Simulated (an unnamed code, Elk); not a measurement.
# TlSe: a sweep of one setting

```
Tl Se
1.0
     3.75265    0.00000    0.00000
     0.00000    3.75265    0.00000
     0.00000    0.00000    3.75265
Tl Se
1 1
Direct
  0.50000 0.50000 0.50000
  0.00000 0.00000 0.00000
```

Atoms are numbered in the order listed.

Conventional cell: a = 3.753 Å, b = 3.753 Å, c = 3.753 Å, α = 90.00°, β = 90.00°, γ = 90.00°. Tl (atom 1) has 8 Se at 3.25 Å as nearest neighbours. Se (atom 2) is surrounded by 8 Tl at 3.25 Å.

Structure from Materials Project entry mp-10647 (possibly hypothetical), not relaxed further.

Spin–orbit coupling is left out, though it moves levels of the heavy atoms by tenths of an eV or more.

Sphere radii of the base run: Tl 2.80, Se 2.40 bohr.

Computed with DFT, PBE, all-electron APW+lo, Dirac cores, scalar-relativistic bands in Elk 11.2.3 with local patches.

Sampling and basis: a Γ-centred 9×9×9 k mesh, Fermi–Dirac smearing of 0.0544 eV, R·Kmax = 8 on the mean sphere radius, lmax = 10, no spin polarisation; the unnamed code's LAPW agrees with Elk's plain run of this crystal in finding no gap (where the two part, Elk's levels and gaps are left out). One setting is then changed at a time.

```tsv
lmaxo	free energy less the base's (meV/atom)	Tl1 1s below the Fermi level (eV)	charge in the sphere of Tl1 (e)	loops	basis size at Γ
7 (base)	0.0	85487.39	79.460	18	216
4	?	85487.39	79.460	18	216
5	?	85487.39	79.459	18	216
```

Give the missing entry: row "5", column "free energy less the base's (meV/atom)".

1.2.

Fill in "free energy less the base's (meV/atom)" for the row "4".

2.1.

Wall time with 2 atoms in the input: unnamed code, 21 s, on one thread (processor not recorded). The unnamed code was a development build.
